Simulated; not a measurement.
ScPd₃: a fit and a missing row

ScPd₃, Pm-3m, a = 4.008 Å. The structure is a COD entry; whether it is the stable form wasn't checked. The program: PBE, PAW, 420 eV, Γ-centred 10×10×10 mesh on 4 atoms, Gaussian smearing 0.10 eV; no spin polarisation. Symmetry fixes shape and atoms, so the cell is only scaled; pressure is positive in compression.

```tsv
V (Å³/atom)	P (GPa)
14.161	25.31
14.644	17.19
15.126	10.40
15.609	4.73
16.092	-0.01
16.575	-3.98
17.057	?
17.701	-10.91
```

Take V0 = 16.092 Å³/atom, count pressures from its P0 = -0.01 GPa, fit the third-order Birch–Murnaghan form to the other rows, and predict the missing pressure.

With the Eulerian strain f = ½[(V0/V)^(2/3) − 1] and y = (P − P0)/[3f(1 + 2f)^(5/2)], the form is the line y = B0 + 1.5 B0 (B0′ − 4) f. Rows (f, y): 0.04448, 153.3; 0.03244, 151.0; 0.02107, 148.5; 0.01026, 146.4; -0.00976, 142.4; -0.03078, 138.4. Means f = 0.01128, y = 146.67; Σ(Δf)² = 0.003859, ΣΔfΔy = 0.7676; the slope is their ratio. y = 144.4 + 198.9 f GPa, so B0 = 144.4 GPa and B0′ = 4 + 2 × (198.9)/(3 × 144.4) = 4.92. At V = 17.057, f = -0.01904, y = 140.61 and P = -7.30 GPa. The run gave -7.31 GPa, so the fit is 0.01 GPa too high, within the rms miss on the fitted rows (0.01 GPa).

Cost: 8 runs of about 1.5 core-minutes in all, on Arm Neoverse V1 (shared hosts).